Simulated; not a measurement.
A plane-wave DFT run (scalar-relativistic PAW potentials unless the input names others): input and command.

```yaml
crystal:
  lattice:
    - [0.0, 4.4818921507, 4.4818921507]
    - [4.4818921507, 0.0, 4.4818921507]
    - [4.4818921507, 4.4818921507, 0.0]
  atoms:
    - { symbol: Rb, position: [0.0, 0.0, 0.0] }
    - { symbol: Rb, position: [0.75, 0.75, 0.75] }
    - { symbol: Rb, position: [0.25, 0.25, 0.25] }
    - { symbol: Sb, position: [0.5, 0.5, 0.5] }
basis:
  ecutwfc: 420
kpoints:
  mp_grid: { grid: [8, 7, 9] }
hamiltonian:
  xc: pbe
scf:
  occupations: { method: gaussian, width: 0.02 }
  max_iter: 50
output:
  forces: true
  eigenvalues: true
  stress: true
```

```bash
dft run input.yaml --threads 1 --pin off --max-ram 3072MiB --backend cpu --events-out ev --progress --plain --runs-dir out
```

Abridged log:
```
Warning: crystal.symmetry: narrowed to the stabiliser of the k-point mesh — unitary ops 48 → 2; excluded 46 operations that carry a point of the 8×7×9 mesh (shift [0, 0, 0]) off the mesh (the run samples exactly the mesh kpoints.mp_grid names, as under crystal.symmetry.detect: false, and its converged state has the mesh's symmetry, not the crystal's; ε∞, the Born charges and the force constants of a linear response (`dielectric:` by the response, `phonons.method: dfpt`) are averaged over those of the crystal's operations that the state keeps within a tolerance, where `mesh_tensors`, `unaverage ...
Pseudopotentials: kind: paw
Pseudopotential: Rb, paw, valence charge 9, recommended cutoff 420 eV (normal)
Pseudopotential: Sb, paw, valence charge 15, recommended cutoff 420 eV (normal)
Functional definition: PBE
Crystal: 4 atoms, lattice volume = 180.059 Å³
Basis set: ecut = 420 eV, 3527 PW (Γ), exchange–correlation on 90×90×90 points (8 copies of the dense FFT grid, shifted against one another)
Bands: 26, of which v1, the nominal top of the filled ones, is band 21 counted from 1 (20 counted from 0)
Symmetry: 2 space group operations
k-points: 253 of 504
Initial density: superposition of atomic densities (neutral atoms: chi_scale 0, normalization atom), corrected by the library's trained network
Initial wavefunctions: pseudopotential atomic-orbital guess
Functional: x = pbe(κ = 0.804, μ = 0.21951497), c = pbe(β = 0.06672455)
SCF iter   1: F=—  HF=-16287.868727 eV  |F-HF|=—  |Δ(HF+E_count)|=         —  Δρ=7.44e-4  dr2=1.41e-3  ethr=1.77e-3  ⟨swp⟩=8.0  Hψ=32925  notcnv=0
SCF iter   2: F=—  HF=-16287.868712 eV  |F-HF|=—  |Δ(HF+E_count)|=   1.50e-5  Δρ=4.20e-4  dr2=3.52e-4  ethr=3.36e-6  ⟨swp⟩=3.5  Hψ=18565  notcnv=0  defer=235
SCF iter   3: F=—  HF=-16287.868778 eV  |F-HF|=—  |Δ(HF+E_count)|=   6.66e-5  Δρ=2.21e-4  dr2=7.89e-5  ethr=8.38e-7  ⟨swp⟩=2.2  Hψ=7828  notcnv=0
automatic band count: iteration 3 solves 25 bands in place of 26: the levels show a gap, and the empty bands left out lie too high to hold charge; the band table lists the bands solved (type scf.n_extra_bands for more)
SCF iter   4: F=—  HF=-16287.868919 eV  |F-HF|=—  |Δ(HF+E_count)|=   1.41e-4  Δρ=8.91e-5  dr2=1.78e-5  ethr=1.88e-7  ⟨swp⟩=2.0  Hψ=7084  notcnv=0
SCF iter   5: F=—  HF=-16287.868933 eV  |F-HF|=—  |Δ(HF+E_count)|=   1.38e-5  Δρ=3.06e-5  dr2=2.20e-6  ethr=4.23e-8  ⟨swp⟩=2.0  Hψ=9611  notcnv=0
SCF iter   6: F=-16287.868934 eV  HF=-16287.868934 eV  |F-HF|=5.37e-10  |Δ(HF+E_count)|=   6.38e-7  Δρ=3.98e-6  dr2=3.49e-8  ethr=2.38e-10  ⟨swp⟩=6.0  Hψ=35455  notcnv=0
SCF 1 converged in 6 iterations: F = -16287.868934 eV  dr2 = 3.49e-8
SCF converged after 6 iterations
Free energy (F): -16287.868934 eV
Harris-Foulkes:  -16287.868934 eV  (|F-HF|=5.37e-10)
Internal energy: -16287.868934 eV  (E = F + TS)
E sigma→0 (E₀):  -16287.868934 eV
Fermi energy:    5.011265 eV
--- Forces (eV/Å), atoms counted from 1 ---
  atom   1  Rb     0.00000000     0.00000000     0.00000000
  atom   2  Rb    -0.00000469    -0.00001728     0.00000529
  atom   3  Rb     0.00000469     0.00001728    -0.00000529
  atom   4  Sb     0.00000000     0.00000000     0.00000000
--- Stress (GPa, compression-positive) ---
        0.013326      -0.000059       0.000125
       -0.000059       0.013262       0.000030
        0.000125       0.000030       0.013331
  P = ⅓ Tr σ = 0.0133 GPa (0.133 kbar)
```

One setting here is unusual or wrong in general: a mesh that breaks the symmetry (kpoints.mp_grid.grid: [8, 8, 8] → [8, 7, 9]). For this cell it did little harm to the result: the run converged in 6 SCF iterations (reference: 6) with an energy at zero smearing within 0.01 meV/atom of the reference's, pressure 0.01 GPa, largest force 0.000 eV/Å, gap on the mesh 0.43 eV. The program drops the symmetry operations that the mesh breaks, which leaves more k-points to solve, 253 here. A reference run from the same start on usual settings converged with pressure 0.01 GPa, largest force 0.000 eV/Å, gap on the mesh 0.42 eV.